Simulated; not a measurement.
## Levels of theory for SbBr3 (Pnma)

All numbers come from a plane-wave code. (Simulation; no magnetic order is allowed.)

SbBr3 (Pnma) from a database of computed structures, relaxed with r2SCAN+rVV10. Around Sb lie 3 Br at 2.54–2.56 Å; around Br lie 1 Sb at 2.56 Å; around Br lie 1 Sb at 2.54 Å.

Space group Pnma (No. 62). a = 8.122 Å, b = 9.770 Å, c = 6.698 Å, α = 90.00°, β = 90.00°, γ = 90.00°

| atom | site | symmetry | x | y | z |
| --- | --- | --- | --- | --- | --- |
| Sb | 4c | .m. | 0.4852 | 0.2500 | 0.4769 |
| Br | 8d | 1 | 0.3150 | 0.9355 | 0.6411 |
| Br | 4c | .m. | 0.0671 | 0.2500 | 0.6577 |

Relaxed lattice by functional, symmetry kept:
```tsv
functional	k mesh	a (Å)	b (Å)	c (Å)	volume (Å³/atom)
PBE-D3(BJ)	4×2×4	8.075	9.623	6.731	32.69
r2SCAN+rVV10	4×4×4	8.122	9.770	6.698	33.22
```

On this one geometry the levels give:

| level | k mesh | gap (eV) | kind | edges | least direct gap (eV) |
| --- | --- | --- | --- | --- | --- |
| PBE+SOC | 4×4×4 | 2.78 | indirect | Y → Γ | 2.90 |
| r2SCAN | 4×4×4 | 3.28 | indirect | Y → Γ | 3.43 |
| HSE06 | 2×2×2 | 3.79 | indirect | Y → Γ | 3.91 |
| PBE0 | 2×2×2 | 4.49 | indirect | Y → Γ | 4.61 |

Wave cutoffs: 420 eV, 500 eV (r2SCAN). PBE's own run along the path (2.90 eV) came before the search for the edges and missed one, so it isn't listed.

HSE06 gives an indirect gap of 3.79 eV, from Y to Γ; the least direct gap is 3.91 eV at Γ.

All these functionals give a gap of the same kind, indirect.

Only the levels marked +SOC include spin-orbit coupling.

The meshes of the hybrids are coarse, so their gaps aren't converged to the digits shown.

Run times: 7 timed runs behind this (inputs of 16 atoms) needed 21 s to 2.9 min of wall time each (median 64 s), on one NVIDIA H100 GPU, with 2 threads of AMD EPYC 7R13 (Zen 3). For example: r2SCAN single point, 21 s; PBE band structure, 47 s; PBE0 single point, 64 s; HSE06 single point, 2 min; r2SCAN+rVV10 relaxation, 2.6 min; PBE-D3(BJ) relaxation, 2.9 min. Each time covers all that its run computed. The hosts were shared, so the times are rough. The program was a development build.
